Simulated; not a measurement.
## MnSb: the effect of fixed moment

Crystal: MnSb.

```
Sb Mn
1.0
     4.15000    0.00000    0.00000
    -2.07500    3.59401    0.00000
     0.00000    0.00000    5.78000
Sb Mn
2 2
Cartesian
  2.0750 1.1980 4.3350
  0.0000 2.3960 1.4450
  0.0000 0.0000 2.8900
  0.0000 0.0000 0.0000
```

Alike in all runs:

| Property | Result |
| --- | --- |
| Program | unnamed code |
| Task | single point |
| Functional | PBE |
| Potentials or basis | built-in PAW |
| Cutoff | 420 eV (not typed: the program's choice for these potentials) |
| k mesh | 6 × 6 × 4 |
| Occupations | fermi-dirac, width 0.05 eV |

One run gave: energy over the lowest run 174.8 meV/atom; pressure -11.4 GPa. Which fixed moment did it use?
A. 16
B. 12
C. 10
D. 4
E. 8

D.

```tsv
fixed moment	spin	starting moments	energy over the lowest run (meV/atom)	pressure (GPa)
0	collinear spin, program default start	-	485.8	-16.2
2	collinear spin, ferromagnetic start	[0.0, 0.0, 1.0, 1.0] μB	372.2	-14.1
4	collinear spin, ferromagnetic start	[0.0, 0.0, 2.0, 2.0] μB	174.8	-11.4
6	collinear spin, ferromagnetic start	[0.0, 0.0, 3.0, 3.0] μB	0.0	-5.8
8	collinear spin, ferromagnetic start	[0.0, 0.0, 4.0, 4.0] μB	65.7	1.9
10	collinear spin, ferromagnetic start	[0.0, 0.0, 5.0, 5.0] μB	548.0	10.5
12	collinear spin, ferromagnetic start	[0.0, 0.0, 6.0, 6.0] μB	1340.1	20.3
16	collinear spin, ferromagnetic start	[0.0, 0.0, 8.0, 8.0] μB	4054.9	43.0
```

Caveats: the total moment is fixed, so each spin has its own Fermi level; the thresholds are loose for stress; the pressure on the cell as given is tens of GPa (some runs).

Cost: 8 timed runs behind this (PBE single point; inputs of 4 atoms) took 2.6 to 5.9 s of wall time each (median 5.3 s), on 2 threads of Arm Neoverse V2. Launch command: `dft run input.yaml --threads 2 --pin off --max-ram 5632MiB --backend cpu --events-out ev --progress --plain --runs-dir out`. The hosts were shared, so the times are rough. The program was a development build.
